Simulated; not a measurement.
Relaxing VO2

These are results of DFT PBE, scalar-relativistic, plane waves, PAW, not measurements. Cutoff 420 eV, Γ-centred k mesh, Gaussian smearing, collinear spin, first started from parallel moments.

The start is a database structure of VO2, space group P2_1/c (No. 14).

```xyz
12
Lattice="5.4365 0.0000 0.0000 0.0000 4.5050 0.0000 -2.0368 0.0000 5.0376" Properties=species:S:1:pos:R:3 pbc="T T T"
V    -0.1632    2.2335    3.7540
V     2.5445    4.4860    3.8025
V     3.5629    2.2715    1.2837
V     0.8552    0.0190    1.2351
O    -0.2721    3.1611    2.0198
O     4.6902    0.9086    0.4990
O     3.6718    1.3439    3.0178
O    -1.2905    3.5964    4.5386
O     0.9550    0.9072    3.0274
O     1.4263    3.1596    4.5291
O     2.4447    3.5978    2.0103
O     1.9734    1.3453    0.5085
```

Steps on the 4×4×4 mesh (12 atoms). 8 of 10 steps are shown, and the free energy counts from the last. Trial steps that were taken back and renewals of the plane-wave basis can be among the rows.

```tsv
step	ΔF (meV/atom)	V (Å³/atom)	P (GPa)	largest force component (eV/Å)
1	47.6	10.28	-8.23	0.197
2	12.0	10.07	-4.14	0.380
3	1.3	9.80	2.99	0.133
4	2.2	9.92	0.98	0.417
5	0.1	9.90	0.71	0.083
7	0.3	9.94	0.12	0.023
9	0.0	9.94	0.05	0.004
10	0.0	9.94	0.05	0.004
```

The cell was then made exact in the group found at 0.06 Å. A final relaxation ran on a 8×8×14 mesh. The relaxed crystal, P4_2/mnm (No. 136):

Space group P4_2/mnm (No. 136). a = 4.583 Å, b = 4.583 Å, c = 2.838 Å, α = 90.00°, β = 90.00°, γ = 90.00°
| atom | site | symmetry | x | y | z |
| --- | --- | --- | --- | --- | --- |
| V | 2b | m.mm | 0.5000 | 0.5000 | 0.0000 |
| O | 4g | m.2m | 0.7001 | 0.7001 | 0.5000 |

```
Volume per atom          : 9.94 Å³
Density                  : 4.62 g/cm³
Energy over the elements : -2.34 eV/atom
Gap on the 8×8×14 mesh   : 0 eV (a metal)
Net moment per atom      : 0.33 μB
Largest site moment      : 0.83 μB
```

Energies over the elements count from the elements' standard structures at the same level (O₂ as a molecule), with no empirical corrections.

The final run used a 8×8×14 mesh on its 6-atom cell and 0.10 eV smearing. The k mesh leaves about 4 meV/atom of noise in metals.

Symmetry constrained the relaxation, so the result can be a saddle point.

Cost: 3 runs of about 9.5 core-minutes in all, on Intel Xeon Platinum 8488C (Sapphire Rapids) (shared hosts).